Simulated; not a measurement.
**In₂Se₃: computed properties**

Level of theory: DFT PBE+D3(BJ), scalar-relativistic, plane waves, PAW.

Cutoff 420 eV; k points 12×12×12 on the computed 5-atom cell (Γ-centred); Gaussian smearing, width 0.10 eV; no spin polarisation.

The structure is relaxed at this level of theory with its symmetry kept. Whether it is the stable form of this composition wasn't checked.

Symmetry: R3m, No. 160, trigonal system. Conventional cell: a = 4.047 Å, b = 4.047 Å, c = 28.835 Å, α = 90.00°, β = 90.00°, γ = 120.00°. Around In (site symmetry 3m) lie 4 Se at 2.46 to 2.75 Å. Around In (site symmetry 3m) lie 3 Se at 2.67 Å. Se (site symmetry 3m) has 1 In at 2.46 Å as nearest neighbours. Se (site symmetry 3m) is surrounded by 3 In at 2.67 Å. Se (site symmetry 3m) has 3 In at 2.75 Å as nearest neighbours.

| Item | Value |
| --- | --- |
| Volume per atom | 27.26 Å³ |
| Kohn–Sham band gap | none (metal) |
| Density of states at the Fermi level | 2.50 states/eV per cell |
| Löwdin character within 0.5 eV of the Fermi level | Se 4p 70 %, In 5p 14 %, In 5s 13 % |
| Bader charges (e) | In (1 in the cell) 0.89, In (1 in the cell) 0.87, Se (1 in the cell) -0.41, Se (1 in the cell) -0.53, Se (1 in the cell) -0.81 |

Cost: 1 run of about 7.1 core-minutes, on Intel Xeon Platinum 8375C (Ice Lake) (shared hosts).